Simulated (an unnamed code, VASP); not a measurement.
# TaAs: VASP beside the unnamed code

POSCAR

```
TaAs
1.0
    0.0000000000      2.4838517574      2.4838517574
    2.4838517574      0.0000000000      2.4838517574
    2.4838517574      2.4838517574      0.0000000000
Ta As
1 1
Direct
    0.5000000000      0.5000000000      0.5000000000
    0.0000000000      0.0000000000      0.0000000000
```

INCAR.step1

```
SYSTEM = TaAs
  PREC = Accurate
  ENCUT = 600
  ISMEAR = 0
  SIGMA = 0.1
  LREAL = .FALSE.
  LASPH = .TRUE.
  NELM = 100
  GGA = PE
  ALGO = Normal
  EDIFF = 1E-4
  LWAVE = .TRUE.
  LCHARG = .FALSE.
```

Contents of INCAR.step2:

```
SYSTEM = TaAs
  PREC = Accurate
  ENCUT = 600
  EDIFF = 1E-7
  ISMEAR = 0
  SIGMA = 0.1
  LREAL = .FALSE.
  LASPH = .TRUE.
  NELM = 100
  ALGO = Normal
  ISIF = 3
  LWAVE = .FALSE.
  LCHARG = .FALSE.
  METAGGA = R2SCAN
  LMIXTAU = .TRUE.
  IBRION = 2
  NSW = 80
  EDIFFG = -0.05
  ISTART = 1
```

File KPOINTS:

```
regular mesh
0
G
  8 8 8
  0 0 0
```

Input for the unnamed code:

```yaml
crystal:
  lattice:
    - [0.0, 2.4838517578, 2.4838517578]
    - [2.4838517578, 0.0, 2.4838517578]
    - [2.4838517578, 2.4838517578, 0.0]
  atoms:
    - { symbol: Ta, position: [0.5, 0.5, 0.5] }
    - { symbol: As, position: [0.0, 0.0, 0.0] }
basis:
  ecutwfc: 500
kpoints:
  mp_grid: { grid: [8, 8, 8] }
hamiltonian:
  xc: r2scan
scf:
  occupations: { method: gaussian, width: 0.1 }
output:
  forces: true
  stress: true
  eigenvalues: true
relax:
  adjacent_minimum: "off"
  f_tol: 0.05
  max_steps: 60
  cell: { stress_tol: 0.5 }
```

Alike in both runs: task relaxation of cell and atoms; functional r2SCAN; k mesh 8 × 8 × 8; occupations gaussian, width 0.1 eV; no spin polarisation.

|  | VASP | unnamed code |
| --- | --- | --- |
| version | VASP 6.6.1 | unnamed code |
| potentials or method | VASP PAW PBE potentials, release 64 (Ta_pv, As) | scalar-relativistic, plane waves, PAW |
| plane-wave cutoff (eV) | 600 | 500 |
| valence electrons in the cell | 16 | 28 |

The unnamed code gave:

- gap on the k mesh at the Fermi level, each at its own relaxed structure (eV): none
- relaxed volume (Å³/atom): 17.98
- relaxed cell length with the largest relative difference (Å): 3.705
- energy change over the relaxation (meV/atom): -271

**Question.** Which values does VASP return?

**Answer.** gap on the k mesh at the Fermi level, each at its own relaxed structure (eV): none; relaxed volume (Å³/atom): 18.04; relaxed cell length with the largest relative difference (Å): 3.709; energy change over the relaxation (meV/atom): -284.

A gap of «none» marks a metal or a gap that the smearing closes. The two sets of potentials don't hold the same shells in valence.

Caveats: the volume moved by over 15 % (VASP); the bands computed are all filled at some k points, so no gap is given; the PAW data sets were made with another functional, which shifts forces and pressure a little (VASP). Zero-point motion and thermal expansion aren't in these numbers. The runs have no spin-orbit coupling, so splittings on Ta are missing.

Time and hardware:

|  | VASP | unnamed code |
| --- | --- | --- |
| wall time | not given | 18 s |
| run on | 1 core | 2 threads |
| processor | Intel Xeon 6975P-C (Granite Rapids) | Intel Xeon at 2.5 GHz (Skylake/Cascade Lake) |
| launch command | `mpirun -np 1 vasp_std > vasp.out` | `dft run input.yaml --threads 2 --pin off --max-ram 5120MiB --backend cpu --events-out ev --progress --plain --runs-dir out` |

Each time is that of a single run on a shared host, so it is rough. The unnamed code's time covers its whole relaxation, of 5 steps. The unnamed code was a development build.
